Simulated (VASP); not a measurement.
# Cd2S (P3m1) in VASP: notebook, part 2 of 2

VASP 6.6.1.

## (10) Equation of state, PBE, 25.28 Å³/atom (volume scaled by 0.96)

INCAR

```
SYSTEM = Cd2S
ALGO = Normal ; EDIFF = 1E-7
ENCUT = 520 ; GGA = PE
ISIF = 2 ; ISMEAR = -1
LASPH = .True. ; LCHARG = .False.
LREAL = .False. ; LWAVE = .False.
NBANDS = 22 ; NELM = 100
PREC = Accurate ; SIGMA = 0.05
```

KPOINTS

```
k-points
0
Gamma
  8 8 5
  0 0 0
```

POSCAR

```
Cd2S
1.0
    3.9091138886      0.0000000000      0.0000000000
   -1.9545569443      3.3853919338      0.0000000000
    0.0000000000      0.0000000000      5.7306797810
Cd S
2 1
Direct
    0.3333333333      0.6666666667      0.9327170000
    0.6666666667      0.3333333333      0.5787350000
    0.3333333333      0.6666666667      0.3657050000
```

The run is started by

```console
cat potpaw_PBE.64/Cd/POTCAR potpaw_PBE.64/S/POTCAR > POTCAR
mpirun -np 1 vasp_std > vasp.out
```

Run time: 58 s. Hardware: 1 thread of Intel Xeon 6975P-C (Granite Rapids), shared host; peak memory 0.22 GiB.

The run converged. Its results:

| Property | Result |
| --- | --- |
| Free energy | -6.2190 eV |
| Pressure | 2.1 GPa |
| Largest force | 0.105 eV/Å |
| Band gap on the k mesh | 0.21 eV, indirect (least direct gap 0.58 eV) |

Caveat: an odd mesh through Γ misses points on the zone boundary, where band edges often lie.

## (11) Equation of state, PBE, 25.81 Å³/atom (volume scaled by 0.98)

INCAR

```
SYSTEM = Cd2S
PREC = Accurate
ENCUT = 520
EDIFF = 1E-7
ISMEAR = -1
SIGMA = 0.05
LREAL = .FALSE.
LASPH = .TRUE.
NELM = 100
ALGO = Normal
ISIF = 2
LWAVE = .FALSE.
LCHARG = .FALSE.
GGA = PE
NBANDS = 22
```

KPOINTS

```
regular mesh
0
G
  8 8 5
  0 0 0
```

POSCAR

```
Cd2S
1.0
    3.9360741467      0.0000000000      0.0000000000
   -1.9680370733      3.4087402022      0.0000000000
    0.0000000000      0.0000000000      5.7702029595
Cd S
2 1
Direct
    0.3333333333      0.6666666667      0.9327170000
    0.6666666667      0.3333333333      0.5787350000
    0.3333333333      0.6666666667      0.3657050000
```

The run is started by

```console
cat potpaw_PBE.64/Cd/POTCAR potpaw_PBE.64/S/POTCAR > POTCAR
mpirun -np 1 vasp_std > vasp.out
```

Wall time 38 s (1 thread of Intel Xeon 6975P-C (Granite Rapids), shared host); peak memory 0.21 GiB.

The run converged. Its results:

* Free energy: -6.2346 eV
* Pressure: 1.1 GPa
* Largest force: 0.023 eV/Å
* Band gap on the k mesh: 0.22 eV, indirect (least direct gap 0.57 eV)

Caveat: an odd mesh through Γ misses points on the zone boundary, where band edges often lie.

## (12) Equation of state, PBE, 26.86 Å³/atom (volume scaled by 1.02)

INCAR

```
ALGO = Normal
EDIFF = 1E-7
ENCUT = 520
GGA = PE
ISIF = 2
ISMEAR = -1
LASPH = T
LCHARG = F
LREAL = F
LWAVE = F
NBANDS = 22
NELM = 60
PREC = Accurate
SIGMA = 0.05
```

KPOINTS

```
k-points
0
Gamma
  8 8 5
```

POSCAR

```
Cd2S
1.0
    3.9889136618      0.0000000000      0.0000000000
   -1.9944568309      3.4545005647      0.0000000000
    0.0000000000      0.0000000000      5.8476645914
Cd S
2 1
Direct
    0.3333333333      0.6666666667      0.9327170000
    0.6666666667      0.3333333333      0.5787350000
    0.3333333333      0.6666666667      0.3657050000
```

Potentials or basis: VASP PAW PBE potentials, release 64 (Cd, S).

The run is started by

```console
cat potpaw_PBE.64/Cd/POTCAR potpaw_PBE.64/S/POTCAR > POTCAR
mpirun -np 1 vasp_std > vasp.out
```

Wall time 37 s (1 thread of Intel Xeon 6975P-C (Granite Rapids), shared host); peak memory 0.22 GiB.

The run converged. Its results:

```
Free energy            : -6.2379 eV
Pressure               : -0.7 GPa
Largest force          : 0.125 eV/Å
Band gap on the k mesh : 0.25 eV, indirect (least direct gap 0.56 eV)
```

Caveat: an odd mesh through Γ misses points on the zone boundary, where band edges often lie.

## (13) Equation of state, PBE, 27.39 Å³/atom (volume scaled by 1.04)

INCAR

```
SYSTEM = Cd2S
ALGO     = Normal         ! electronic algorithm
EDIFF    = 1E-7           ! SCF threshold, eV
ENCUT    = 520            ! plane-wave cutoff, eV
GGA      = PE             ! functional
ISIF     = 2              ! what is computed and relaxed
ISMEAR   = -1             ! smearing method
LASPH    = .TRUE.         ! aspherical terms in the spheres
LCHARG   = .FALSE.        ! write CHGCAR
LREAL    = .FALSE.        ! projectors in reciprocal space
LWAVE    = .FALSE.        ! write WAVECAR
NBANDS   = 22             ! bands
NELM     = 60             ! most SCF steps
PREC     = Accurate       ! precision mode
SIGMA    = 0.05           ! smearing width, eV
```

KPOINTS

```
k-points
0
G
  8 8 5
  0 0 0
```

POSCAR

```
Cd2S
1.0
    4.0148164244      0.0000000000      0.0000000000
   -2.0074082122      3.4769330151      0.0000000000
    0.0000000000      0.0000000000      5.8856375034
Cd S
2 1
Direct
    0.3333333333      0.6666666667      0.9327170000
    0.6666666667      0.3333333333      0.5787350000
    0.3333333333      0.6666666667      0.3657050000
```

The run is started by

```console
cat potpaw_PBE.64/Cd/POTCAR potpaw_PBE.64/S/POTCAR > POTCAR
mpirun -np 1 vasp_std > vasp.out
```

Run time: 49 s. Hardware: 1 thread of Intel Xeon 6975P-C (Granite Rapids), shared host; peak memory 0.22 GiB.

The run converged. Its results:

* Free energy: -6.2277 eV
* Pressure: -1.4 GPa
* Largest force: 0.192 eV/Å
* Band gap on the k mesh: 0.27 eV, indirect (least direct gap 0.57 eV)

Caveat: an odd mesh through Γ misses points on the zone boundary, where band edges often lie.

## (14) Equation of state, PBE, 27.91 Å³/atom (volume scaled by 1.06)

INCAR

```
SYSTEM = Cd2S
ALGO = Normal
EDIFF = 1E-7
ENCUT = 520
GGA = PE
ISIF = 2
ISMEAR = -1
LASPH = .True.
LCHARG = .False.
LREAL = .False.
LWAVE = .False.
NBANDS = 22
NELM = 80
PREC = Accurate
SIGMA = 0.05
```

KPOINTS

```
k-points
0
Gamma
  8 8 5
  0 0 0
```

POSCAR

```
Cd2S
1.0
    4.0403891930      0.0000000000      0.0000000000
   -2.0201945965      3.4990796824      0.0000000000
    0.0000000000      0.0000000000      5.9231266511
Cd S
2 1
Direct
    0.3333333333      0.6666666667      0.9327170000
    0.6666666667      0.3333333333      0.5787350000
    0.3333333333      0.6666666667      0.3657050000
```

The run is started by

```console
cat potpaw_PBE.64/Cd/POTCAR potpaw_PBE.64/S/POTCAR > POTCAR
mpirun -np 1 vasp_std > vasp.out
```

It took 54 s on 1 thread of Intel Xeon 6975P-C (Granite Rapids), shared host; peak memory 0.22 GiB.

The run converged. Its results:

```
Free energy            : -6.2107 eV
Pressure               : -2.1 GPa
Largest force          : 0.254 eV/Å
Band gap on the k mesh : 0.29 eV, indirect (least direct gap 0.57 eV)
```

Caveat: an odd mesh through Γ misses points on the zone boundary, where band edges often lie.

## (15) Equation of state, PBE

Potentials or basis: VASP PAW PBE potentials, release 64 (Cd, S).

This step only gathers the single runs of the series.

What came out:

```
Equilibrium volume                        : 26.43 Å³/atom
Bulk modulus at fixed shape and positions : 43 GPa
Pressure derivative of the bulk modulus   : 4.8
```

Energy against volume, from the lowest point:
```tsv
volume (Å³/atom)	energy (meV/atom)
24.753	15.98
25.280	7.18
25.806	1.99
26.333	0.00
26.860	0.87
27.386	4.29
27.913	9.96
```

Caveat: the cell was scaled at fixed shape and fractional positions, which overstates the stiffness of a crystal with free parameters, most of all of layers and chains.
